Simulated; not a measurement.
Si3Mo5: Field gradients at the nuclei

The cell is a computed structure from the Materials Project (it need not be an observed phase).

Space group P6_3/mcm (No. 193); a = 7.3200, c = 5.0677 Å, γ = 120.00°.

| site | Wyckoff | site symmetry | x | y | z |
| --- | --- | --- | --- | --- | --- |
| Si | 6g | m2m | 0.3929 | 0.3929 | 0.7500 |
| Mo7 | 4d | 3.2 | 0.6667 | 0.3333 | 0.0000 |
| Mo11 | 6g | m2m | 0.7602 | 0.7602 | 0.7500 |

One atom of each set is listed.

All values are calculated (DFT, r2SCAN, plane waves and PAW, scalar-relativistic, 500 eV cutoff, Γ-centred 5×5×7 k-points, Fermi–Dirac smearing 0.05 eV), not measured.

V_zz is the principal component of the electric field gradient with the largest magnitude, η = (V_xx − V_yy)/V_zz and C_Q = eQV_zz/h.

95Mo: I = 5/2, Q = -22.00 mb. Quadrupole moments are those of Pyykkö's year-2017 table.

Task: What field gradients does the calculation give at each kind of site?

Result: 

```csv
site,atoms,first shell,"V_xx, V_yy, V_zz (10²¹ V/m²)",η,C_Q (MHz)
Si,6,"9 Mo at 2.51–2.77 Å, 2 Si at 2.98 Å","-0.73, -2.85, 3.57",0.59,–
Mo7,4,"2 Mo at 2.53 Å, 6 Si at 2.59 Å","2.78, 2.78, -5.56",0.00,2.96
Mo11,6,"5 Si at 2.51–2.77 Å, 10 Mo at 3.04–3.11 Å","1.01, 4.07, -5.08",0.60,2.70
```

An axis of threefold or higher order runs through Mo7, so V_zz lies along it and η is zero.

Si has no stable isotope with a ground-state quadrupole moment in the table, so no C_Q is given.

At this cell the principal stresses reach 5 GPa in size with r2SCAN, which can matter for small gradients. With no gap above 0.1 eV, as in a metal, the gradients can converge slowly in k. Without spin–orbit coupling (the program notes it for Mo) the gradients can shift by some per cent, and by up to a factor of two, as the program warns.

Time and hardware: the run behind this (16 atoms in its input) took 74 s of wall time on one thread of Arm Neoverse V2. The command was `dft run input.yaml --threads 1 --pin off --max-ram 2560MiB --backend cpu --events-out ev --progress --plain --runs-dir out`. The host was shared, and the program was a development build.
